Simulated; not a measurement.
How far is PAW off for InRh?

```
In Rh
1.0
     3.19600    0.00000    0.00000
     0.00000    3.19600    0.00000
     0.00000    0.00000    3.19600
In Rh
1 1
Direct
  0.50000 0.50000 0.50000
  0.00000 0.00000 0.00000
```

Atom numbers follow the list: In1, Rh2.

The conventional cell has a = 3.196 Å, b = 3.196 Å, c = 3.196 Å, α = 90.00°, β = 90.00°, γ = 90.00°. In (atom 1) is surrounded by 8 Rh at 2.77 Å. Rh (atom 2) has 8 In at 2.77 Å as nearest neighbours.

The geometry is COD entry 1539275, unchecked; take it as a test cell.

Spin–orbit coupling is left out, though it moves levels of the heavy atoms by tenths of an eV or more.

Levels of theory: DFT, LDA, PAW with the program's default frozen-core files, scalar-relativistic; DFT, LDA, all-electron LAPW, scalar-relativistic.

For PAW: a Γ-centred 10×10×10 k mesh, Fermi–Dirac smearing of 0.03 eV, cutoff 420 eV, no spin polarisation; the PAW files were made with PBE, and the program remakes their frozen cores for this functional. LAPW targets a basis error of 1 meV/atom. The runs share mesh, smearing and spin set-up. Plane-wave (PAW) pressures include the program's estimate of the Pulay term.

Stress and pressure are positive in compression.

Levels count from the Fermi level.

```tsv
quantity	PAW	LAPW
pressure (GPa)	-5.80	-5.75
highest filled level at X (eV)	-0.001	-0.001
lowest empty level at X (eV)	10.198	10.191
highest filled level at R (eV)	-0.491	-0.491
lowest empty level at R (eV)	0.041	0.035
highest filled level at Γ (eV)	-1.249	-1.249
lowest empty level at Γ (eV)	4.475	4.470
```

PAW's pressure differs from the LAPW value by -0.05 GPa.

Timing: of two timed runs behind this (inputs of 2 atoms), the shorter took 5.2 s of wall time and the longer 24 s, on one thread (processor not recorded). The program was a development build.
